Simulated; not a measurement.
# Settings and field gradients in Nb2O5

Cell: a COD entry, taken as it stands.

```cif
data_structure
_symmetry_space_group_name_H-M 'P 1'
_symmetry_Int_Tables_number 1
_cell_length_a 6.8167
_cell_length_b 6.8167
_cell_length_c 5.5600
_cell_angle_alpha 104.032
_cell_angle_beta 104.032
_cell_angle_gamma 41.948
_cell_volume 166.78
loop_
_atom_site_label
_atom_site_type_symbol
_atom_site_fract_x
_atom_site_fract_y
_atom_site_fract_z
_atom_site_occupancy
Nb1 Nb 0.37800 0.90200 0.74900 1
Nb2 Nb 0.09800 0.62200 0.75100 1
Nb3 Nb 0.62200 0.09800 0.25100 1
Nb4 Nb 0.90200 0.37800 0.24900 1
O5 O 0.44300 0.33500 0.53100 1
O6 O 0.66500 0.55700 0.96900 1
O7 O 0.55700 0.66500 0.46900 1
O8 O 0.33500 0.44300 0.03100 1
O9 O 0.72100 0.86900 0.87500 1
O10 O 0.13100 0.27900 0.62500 1
O11 O 0.27900 0.13100 0.12500 1
O12 O 0.86900 0.72100 0.37500 1
O13 O 0.09900 0.90100 0.75000 1
O14 O 0.90100 0.09900 0.25000 1
```

Atoms are numbered from 1 in the order listed; like atoms form one site, named after its first atom.

Reference run. Method: Kohn–Sham DFT, PBE, plane waves and PAW, scalar-relativistic, 420 eV cutoff, Γ-centred 5×5×5 k-points, Fermi–Dirac smearing 0.02 eV.

It gives V_zz (10²¹ V/m²) Nb 6.60 (η 0.50), O9 -3.38 (η 0.25), among others. Each of these runs changes the input as listed (caps on SCF iterations aside):

A. scf.occupations.method: fermi_dirac → gaussian; scf.occupations.width: 0.02 → 0.05
B. scf.mixing.algorithm: not typed → broyden; scf.mixing.beta: not typed → 0.9; kpoints.mp_grid.grid: [5, 5, 5] → [2, 2, 2]

Question: Which of these changes matter for the gradients?

Answer: 

```json
{"run": "A", "Nb V_zz (η)": "6.60 (0.50)", "O9 V_zz (η)": "-3.38 (0.25)", "largest change of a gradient tensor, all atoms": "0.00", "note": "converged"}
{"run": "B", "Nb V_zz (η)": "6.66 (0.50)", "O9 V_zz (η)": "-3.49 (0.24)", "largest change of a gradient tensor, all atoms": "0.20", "note": "converged; mesh coarser than the reference's"}
```

Run B moves them most, on O5 (V_zz from 1.07 to 1.20).

In run B the shift comes from kpoints.mp_grid.grid: the other keys steer the path to self-consistency or leave the density as it is.

On the reference run: At this cell the PBE pressure is 6 GPa, so with PBE the cell would grow if it were relaxed. The largest force is 0.4 eV/Å, so the atoms aren't at the calculated equilibrium and relaxing them would move these values. Without spin–orbit coupling (the program notes it for Nb) the gradients can shift by some per cent, and by up to a factor of two, as the program warns.

Timing: 3 timed runs behind this (inputs of 14 atoms) took 1.8 to 7.5 s of wall time each, on 4 threads of Intel Xeon Platinum 8488C (Sapphire Rapids). Launch command: `dft run input.yaml --threads 4 --pin off --max-ram 8192MiB --backend cpu --events-out ev --progress --plain --runs-dir out`. The hosts were shared, so the times are rough. The program was a development build.
